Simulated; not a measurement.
**TaSe₂ from LDA upwards**

The starting cell is an entry of the Crystallography Open Database (1965):

```yaml
crystal:
  lattice:
    - [3.43000, 0.00000, 0.00000]
    - [-1.71500, 2.97047, 0.00000]
    - [0.00000, 0.00000, 12.71000]
  atoms:
    - { symbol: Ta, position: [0.00000, 0.00000, 0.25000] }
    - { symbol: Ta, position: [0.00000, 0.00000, 0.75000] }
    - { symbol: Se, position: [0.33333, 0.66667, 0.11800] }
    - { symbol: Se, position: [0.66667, 0.33333, 0.61800] }
    - { symbol: Se, position: [0.33333, 0.66667, 0.38200] }
    - { symbol: Se, position: [0.66667, 0.33333, 0.88200] }
```

Atoms and cell were relaxed at zero pressure with plane-wave PAW DFT (one set of PAW datasets, made under PBE, for all functionals; 420 eV; 11×11×3 Γ-centred mesh, fermi-dirac occupations of width 0.100 eV; no spin polarisation, no spin-orbit coupling, no dispersion correction), keeping the symmetry (P6_3/mmc, No. 194).

Task: Which functional gives the smallest cell, and how wide is the spread?

Result: The relaxed conventional cells:

```tsv
functional	a (Å)	c (Å)	volume (Å³/atom)	formation energy (eV/atom)
LDA	3.393	12.246	20.35	-0.846
PBEsol	3.417	12.659	21.34	-0.840
PBE	3.472	14.315	24.90	-0.823
the entry	3.430	12.710	21.58	–
```

LDA gives the smallest volume and PBE the largest, 22.4 % more, the usual order, since LDA overbinds and PBE's gradient terms loosen the lattice. Against the entry's volume: LDA -5.7 %, PBEsol -1.1 %, PBE +15.4 %; PBEsol comes nearest. The axis c stretches most from LDA to PBE (16.9 %), the mark of a weakly bound direction, where the missing dispersion matters. The formation energies span 0.02 eV an atom, lowest under LDA.

Caveats: each relaxation keeps the start's symmetry, so a distorted cell may lie lower; computed cells are at 0 K with fixed nuclei, while the entry holds thermal expansion, often some tenths of a per cent in volume and more in soft crystals; no spin-orbit coupling, which moves formation energies of heavy elements; without dispersion the spacing of weakly bound layers is ill defined; formation energies are at zero smearing against the elements' usual phases under the same functional, gases as free molecules, uncorrected.

Cost: 4 timed runs behind this (inputs of 6 atoms) took 47 to 81 s of wall time each, on 2 threads of Intel Xeon Platinum 8375C (Ice Lake). Launch command: `dft run input.yaml --threads 2 --pin off --max-ram 5632MiB --backend cpu --events-out ev --progress --plain --runs-dir out`. The hosts were shared with other jobs. The program was a development build.
